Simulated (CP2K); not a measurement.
Runs of CP2K 2026.2 on CSO. It takes space group R3m (No. 160, trigonal). Conventional cell: a = 6.588 Å, b = 6.588 Å, c = 6.071 Å, α = 90.00°, β = 90.00°, γ = 120.00°. S (site symmetry 3m) is surrounded by 1 C at 1.56 Å. Around O (site symmetry 3m) lie 1 C at 1.18 Å. C (site symmetry 3m) has 1 O at 1.18 Å as nearest neighbours. The cell comes from a database or a generator and needn't be the stable form of this composition.

| potentials or basis | gap on the mesh (eV) | pressure (GPa) | largest force (eV/Å) |
| --- | --- | --- | --- |
| POTENTIAL_UZH S GTH-SCAN-q6, O GTH-SCAN-q6, C GTH-SCAN-q4; DZVP-MOLOPT-SR-GTH basis | 5.07 | 0.3 | 0.14 |
| GTH_POTENTIALS S GTH-PBE-q6, O GTH-PBE-q6, C GTH-PBE-q4; DZVP-MOLOPT-SR-GTH basis | 5.08 | 0.6 | 0.27 |
| GTH_POTENTIALS S GTH-BLYP-q6, O GTH-BLYP-q6, C GTH-BLYP-q4; DZVP-MOLOPT-SR-GTH basis | 5.06 | 0.6 | (b) |
| GTH_POTENTIALS S GTH-PADE-q6, O GTH-PADE-q6, C GTH-PADE-q4; DZVP-MOLOPT-SR-GTH basis | 5.04 | (a) | 0.81 |
| POTENTIAL_UZH S GTH-PBE0-q6, O GTH-PBE0-q6, C GTH-PBE0-q4; DZVP-MOLOPT-SR-GTH basis | 5.08 | 0.5 | 0.20 |

Alike in all rows: task single point; level PBE; no spin polarisation; cell as given; k mesh 7 × 7 × 7; smearing fermi-dirac 0.05 eV.

Task: Fill in the values left out.

Result: (a) -1.1; (b) 0.28.

Caveats: an odd mesh through Γ misses points on the zone boundary, where band edges often lie; the basis of atomic orbitals isn't converged, which shifts pressures, moduli and gaps; the potentials were made for another functional, which shifts forces and pressure (some runs).

Run times: 5 timed runs behind this (PBE single point; inputs of 3 atoms) took 16 s of wall time each, on one thread of Arm Neoverse N1. Launch command: `OMP_NUM_THREADS=1 cp2k.psmp -i cso_scf.inp -o cso_scf.out`. The hosts were shared, so the times are rough.
